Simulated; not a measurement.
Input of a run:

The input input.yaml:

```yaml
crystal:
  lattice:
    - [1.58, 0.9122134253, 6.15]
    - [-1.58, 0.9122134253, 6.15]
    - [0.0, -1.8244268506, 6.15]
  atoms:
    - { symbol: Mo, position: [0.0, 0.0, 0.0] }
    - { symbol: S, position: [0.417, 0.417, 0.417] }
    - { symbol: S, position: [0.25, 0.25, 0.25] }
hamiltonian:
  xc: pbesol
  pseudopotentials: { kind: paw }
kpoints:
  mp_grid: { grid: [10, 10, 10] }
scf:
  occupations: { method: fermi_dirac, width: 0.05 }
output:
  forces: true
  stress: true
  eigenvalues: true
relax:
  f_tol: 0.01
  max_steps: 40
  cell: { stress_tol: 0.05, p_target: 20.0 }
```

Potentials or basis: built-in PAW.

Run with:

```bash
$ dft run input.yaml --threads 2 --pin off --max-ram 5632MiB --backend cpu --events-out ev --progress --plain --runs-dir out
```

(1) Estimate the relaxed volume.

(2) Estimate the relaxed cell.

(3) Estimate the space group after relaxing (to 0.05 Å).

(4) Estimate the band gap on the k mesh.

Answers

(1) 14.24 Å³/atom.

(2) a = 5.656 Å, b = 5.656 Å, c = 5.656 Å, α = 31.05°, β = 31.05°, γ = 31.05°.

(3) R3m (No. 160).

(4) none (metal or under the smearing width).

Caveat: the volume moved by over 15 %; the PAW data sets come from PBE, with cores solved anew for the run's functional, which leaves a small shift of forces and pressure.

Run time: the PBEsol cell relaxation behind this (3 atoms in its input) took 39 s (wall time) on 2 threads of Arm Neoverse V2, with a peak memory of 0.42 GiB. The host was shared with other jobs. The program was a development build.
